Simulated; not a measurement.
Predict the output of the script below (the DFT code, driven from Python).

`xc.py`:
```python
"""Functional comparison for SnS2 (totals differ with the potentials too)."""

import csv

import dft as az
from ase import Atoms

SETTINGS = {
    "kgrid": (6, 6, 2),
}

atoms = Atoms(
    ["Sn", "Sn", "S", "S", "S", "S"],
    scaled_positions=[
        (1 / 3, 2 / 3, 0.62501),
        (2 / 3, 1 / 3, 0.12501),
        (2 / 3, 1 / 3, 0.743404),
        (1 / 3, 2 / 3, 0.243404),
        (0.0, 0.0, 0.006588),
        (0.0, 0.0, 0.506588),
    ],
    cell=[
        (3.675847, 0.0, 0.0),
        (-1.837923, 3.183377, 0.0),
        (0.0, 0.0, 12.338949),
    ],
    pbc=True,
)
system = az.Crystal.from_ase(atoms)

setup = (
    system.calculation()
    .kpoints(*SETTINGS["kgrid"])
    .occupations(az.OccupationsMethod.FIXED)
    .band_table()
)

rows = []
for value in ["blyp", "lda", "pbesol"]:
    report = setup.functional(value).run().report
    rows.append((value, report["free_energy_ev"] / len(report["lattice"]["sites"]), report["n_iterations"], report["gap_by_band_count_ev"], report["n_kpoints"]))

with open("xc.csv", "w", newline="") as handle:
    writer = csv.writer(handle)
    writer.writerow(["functional", "F/atom (eV)", "iterations", "gap by band count (eV)", "k-points"])
    writer.writerows([round(v, 5) if isinstance(v, float) else v for v in row] for row in rows)
print(open("xc.csv").read())
```

`python xc.py` gives:
```text
DeckWarning: basis.ecutwfc = 420 eV, auto-derived from the records' recommended cutoffs: set by Sn (normal level)
functional,F/atom (eV),iterations,gap by band count (eV),k-points
blyp,-2618.21389,7,1.38976,14
lda,-2539.9168,7,1.22856,14
pbesol,-2573.6073,6,1.33564,14
```
(Warnings from the package without file and line.)

Caveats:
- Semilocal gaps usually lie well under measured ones.
- The structure comes from a database of computed cells and needn't be a stable or known phase.
- Gaps and levels are Kohn-Sham values on a finite set of k-points, without spin-orbit coupling.
- Total energies of different functionals can't be compared; pressures, moments and gaps at this one structure can.
- Finished in 15 s on 1 thread of Arm Neoverse V1 (shared host), peak memory 0.4 GiB.
